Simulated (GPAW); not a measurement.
Runs of GPAW 26.7.0 on Ta2CN. Symmetry: P4/mmm, No. 123, tetragonal system. Conventional cell: a = 3.147 Å, b = 3.147 Å, c = 4.458 Å, α = 90.00°, β = 90.00°, γ = 90.00°. Around Ta (site symmetry 4/mmm) lie 4 C at 2.23 Å and 2 N at 2.23 Å. Ta (site symmetry 4/mmm) has 4 N at 2.23 Å and 2 C at 2.23 Å as nearest neighbours. Around N (site symmetry 4/mmm) lie 6 Ta at 2.23 Å. C (site symmetry 4/mmm) has 6 Ta at 2.23 Å as nearest neighbours. The cell comes from a database or a generator and needn't be the stable form of this composition.

```tsv
task	level	cell	k mesh	cutoff (eV)	maxiter	convergence	optimizer	fmax	max steps	gap on the mesh (eV)	pressure (GPa)	relaxed volume (Å³/atom)
single point	PBEsol	as given	7 × 7 × 5	600	120	default	-	-	-	none	-12.6	-
relaxation of cell and atoms	PBEsol	relaxed	6 × 6 × 5	800	150	density=1e-05 forces=0.0001	BFGS	0.02 eV/Å	60	none	0.0	10.71
relaxation of cell and atoms	PBEsol+D3	relaxed	6 × 6 × 5	800	150	density=1e-05 forces=0.0001	BFGS	0.02 eV/Å	60	none	0.0	10.55
relaxation of cell and atoms	PBEsol+D4	relaxed	6 × 6 × 5	800	150	density=1e-05 forces=0.0001	BFGS	0.02 eV/Å	60	none	0.0	10.63
relaxation of cell and atoms	PBEsol+D3(BJ)+ATM	relaxed	6 × 6 × 5	800	150	density=1e-05 forces=0.0001	BFGS	0.02 eV/Å	60	none	0.0	(a)
relaxation of cell and atoms	PBEsol+D3(BJ)	relaxed	6 × 6 × 5	800	150	density=1e-05 forces=0.0001	BFGS	0.02 eV/Å	60	none	0.0	(b)
```

Alike in all rows: potentials or basis PAW data sets generated in the run's folder for this functional, pw; no spin polarisation; smearing fermi-dirac 0.05 eV.

**Question.** Fill in the values left out.

**Answer.** (a) 10.54; (b) 10.50.

Caveats: the real-space grid changes only in steps as the cell moves (some runs); pairwise dispersion overbinds metals, which lowers pressure and volume (some runs); the cutoff is short for stress and forces, so pressures can be off by a GPa or more (some runs).

A k mesh can miss the band edges, and the runs leave out spin-orbit coupling on Ta.

A gap of «none» marks a metal or a gap under the smearing width.

Run times: 6 timed runs behind this (inputs of 4 atoms) took 30 s to 3.5 min of wall time each (median 3.4 min), on one thread of Intel Xeon Platinum 8259CL (Skylake/Cascade Lake) or Intel Xeon Platinum 8375C (Ice Lake). Of these: PBEsol single point, 30 s; PBEsol+D3(BJ) cell relaxation, 3 min; PBEsol+D3 cell relaxation, 3.4 min; PBEsol cell relaxation, 3.4 min; PBEsol+D4 cell relaxation, 3.5 min. Each time covers all that its run computed. The hosts were shared with other jobs.
